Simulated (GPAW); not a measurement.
Runs of GPAW 26.7.0 on SnAu (Yuanjiangite). The structure is hexagonal, space group P6_3/mmc (No. 194). Conventional cell: a = 4.314 Å, b = 4.314 Å, c = 5.512 Å, α = 90.00°, β = 90.00°, γ = 120.00°. Au (site symmetry -3m) has 2 Au at 2.76 Å and 6 Sn at 2.85 Å as nearest neighbours. Sn (site symmetry -6m2) has 6 Au at 2.85 Å as nearest neighbours. 

```csv
level,gap on the mesh (eV),pressure (GPa),relaxed volume (Å³/atom)
PBEsol,none,0.0,22.64
PBEsol+D3,none,0.0,21.98
PBEsol+D3(BJ)+ATM,none,0.0,21.99
PBEsol+D4,none,-0.1,-
PBEsol+D3(BJ),none,-0.1,(a)
```

Alike in all rows: task relaxation of cell and atoms; potentials or basis PAW data sets generated in the run's folder for this functional, pw; no spin polarisation; cell relaxed; k mesh 5 × 5 × 3; cutoff (eV) 600; smearing fermi-dirac 0.05 eV; the mesh is coarse, so values aren't converged.

**Question.** Fill in the values left out.

**Answer.** (a) 21.87.

Caveats: all runs use coarse meshes; with these Cu and Au data sets, volumes or pressures lay over 1.5 % or 2 GPa off other programs in two to four cells of ten; the real-space grid changes only in steps as the cell moves; pairwise dispersion overbinds metals, which lowers pressure and volume (some runs); the relaxation stopped at its first step, so nothing moved (some runs).

A k mesh can miss the band edges, and the runs leave out spin-orbit coupling on Au, Sn.

A gap of «none» marks a metal or a gap under the smearing width.

Run times: 5 timed runs behind this (inputs of 4 atoms) took 43 s to 2.3 min of wall time each (median 2.3 min), on one thread of Arm Neoverse V1. Among them: PBEsol+D4 cell relaxation, 43 s; PBEsol cell relaxation, 1.7 min; PBEsol+D3(BJ) cell relaxation, 2.3 min; PBEsol+D3 cell relaxation, 2.3 min. The times give a sense of scale, and aren't a controlled comparison. The hosts were shared, so the times are rough.
